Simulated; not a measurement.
**How much does the functional matter for the cell of YOF?**

The starting cell is an entry of the Crystallography Open Database (1970):

```
CELL_PARAMETERS angstrom
1.89850 1.09610 6.29667
-1.89850 1.09610 6.29667
0.00000 -2.19220 6.29667
ATOMIC_POSITIONS crystal
Y 0.24120 0.24120 0.24120
Y 0.75880 0.75880 0.75880
O 0.11700 0.11700 0.11700
O 0.88300 0.88300 0.88300
F 0.37200 0.37200 0.37200
F 0.62800 0.62800 0.62800
```

Atoms and cell were relaxed at zero pressure with plane-wave PAW DFT (one set of PAW datasets, made under PBE, for all functionals; 420 eV; 6×6×6 Γ-centred mesh, fermi-dirac occupations of width 0.020 eV; no spin polarisation, no spin-orbit coupling, no dispersion correction), keeping the symmetry (R-3m, No. 166).

Q: What cells and energies do LDA, PBEsol, PBE give?

A: The relaxed conventional cells:

```tsv
functional	a (Å)	c (Å)	volume (Å³/atom)	formation energy (eV/atom)
LDA	3.738	18.574	12.48	-4.226
PBEsol	3.774	18.820	12.90	-3.941
PBE	3.820	19.107	13.41	-3.867
the entry	3.797	18.890	13.10	–
```

LDA gives the smallest volume and PBE the largest, 7.4 % more, the usual order, since LDA overbinds and PBE's gradient terms loosen the lattice. Against the entry's volume: LDA -4.7 %, PBEsol -1.6 %, PBE +2.4 %; PBEsol comes nearest. The formation energies span 0.36 eV an atom, lowest under LDA.

Caveats: each relaxation keeps the start's symmetry, so a distorted cell may lie lower; computed cells are at 0 K with fixed nuclei, while the entry holds thermal expansion, often some tenths of a per cent in volume and more in soft crystals; formation energies are at zero smearing against the elements' usual phases under the same functional, gases as free molecules, uncorrected.

Cost: 4 timed runs behind this (inputs of 6 atoms) needed 6.8 to 13 s of wall time each, on 2 threads of AMD EPYC 9R45 (Zen 5). Launch command: `dft run input.yaml --threads 2 --pin off --max-ram 5632MiB --backend cpu --events-out ev --progress --plain --runs-dir out`. The hosts were shared, and the program was a development build.
